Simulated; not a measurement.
NaCoO2: relaxation of cell and atoms with BLYP+D4

NaCoO2:

```
Co Na O
1.0
     1.44068    0.83178    5.14666
    -1.44068    0.83178    5.14666
     0.00000   -1.66356    5.14666
Co Na O
1 1 2
Direct
  0.50000 0.50000 0.50000
  0.00000 0.00000 0.00000
  0.76941 0.76941 0.76941
  0.23059 0.23059 0.23059
```

The cell is a database's computed one.

```
Program             : unnamed code
Task                : relaxation of cell and atoms
Functional          : BLYP
Dispersion          : D4
Potentials or basis : built-in PAW
Cutoff              : 420 eV (not typed: the program's choice for these potentials)
k mesh              : 11 × 11 × 11
Occupations         : fermi-dirac, width 0.05 eV
Spin                : collinear spin, ferromagnetic start
Starting moments    : [2.0, 0.0, 0.0, 0.0] μB
```

| Quantity | Value |
| --- | --- |
| Relaxed volume | 9.57 Å³/atom |
| Relaxed cell | a = 5.430 Å, b = 5.430 Å, c = 5.430 Å, α = 31.27°, β = 31.27°, γ = 31.27° |
| Space group after relaxing (to 0.05 Å) | R-3m (No. 166) |
| Energy gained by relaxing | 7.6 meV/atom |
| Ionic steps | 8 |
| Pressure after relaxing | 0.0 GPa |
| Band gap on the k mesh | 1.07 eV, indirect (least direct gap 1.17 eV) |
| Net moment | 0.00 μB per cell |
| Absolute moment | 0.00 μB per cell |

Step by step:
| step | energy change (eV) | largest force (eV/Å) | volume (Å³) |
| --- | --- | --- | --- |
| 1 | 0.0000 | 0.3154 | 37.00 |
| 2 | -0.0182 | 0.1999 | 37.55 |
| 3 | -0.0227 | 0.0128 | 38.15 |
| 4 | -0.0225 | 0.0002 | 38.19 |
| 5 | -0.0302 | 0.0011 | 38.19 |
| 6 | -0.0296 | 0.0252 | 38.30 |
| 7 | -0.0298 | 0.0004 | 38.28 |
| 8 | -0.0303 | 0.0003 | 38.28 |

Final structure:
```yaml
crystal:
  lattice:
    - [1.46340, 0.84490, 5.15986]
    - [-1.46340, 0.84490, 5.15986]
    - [0.00000, -1.68979, 5.15986]
  atoms:
    - { symbol: Co, position: [0.50000, 0.50000, 0.50000] }
    - { symbol: Na, position: [0.00000, 0.00000, 0.00000] }
    - { symbol: O, position: [0.76919, 0.76919, 0.76919] }
    - { symbol: O, position: [0.23081, 0.23081, 0.23081] }
```

Levels at points of the mesh, in eV from the valence-band top:
Spin up:
```
           k point  band 16  band 17  band 18  band 19  band 20  band 21  band 22  band 23
(0.00, 0.00, 0.00)    -1.99    -1.12    -1.12    -0.21     2.07     2.07     4.14     8.30
```
Spin down:
```csv
k point,band 15,band 16,band 17,band 18,band 19,band 20,band 21,band 22,band 23,band 24
"(0.00, 0.00, 0.00)",-1.99,-1.99,-1.12,-1.12,-0.21,2.07,2.07,4.14,8.30,10.27
```

Wall time 79 s on 2 threads of Arm Neoverse V1, with other jobs on the host, peak memory 0.5 GiB.

Caveat: the starting moments collapsed, and a magnetic state may lie lower; odd divisions of the mesh miss points on the zone boundary, where band edges often lie, so the gap on the mesh can be too wide; the plane-wave basis is chosen anew once the cell has moved, so the energies of steps on either side of that aren't comparable; the pressure holds a Pulay correction of +0.9 GPa for the finite cutoff; the PAW data sets come from PBE, with cores solved anew for the run's functional, which leaves a small shift of forces and pressure; the starting moments weren't kept. A k mesh can miss the band edges.
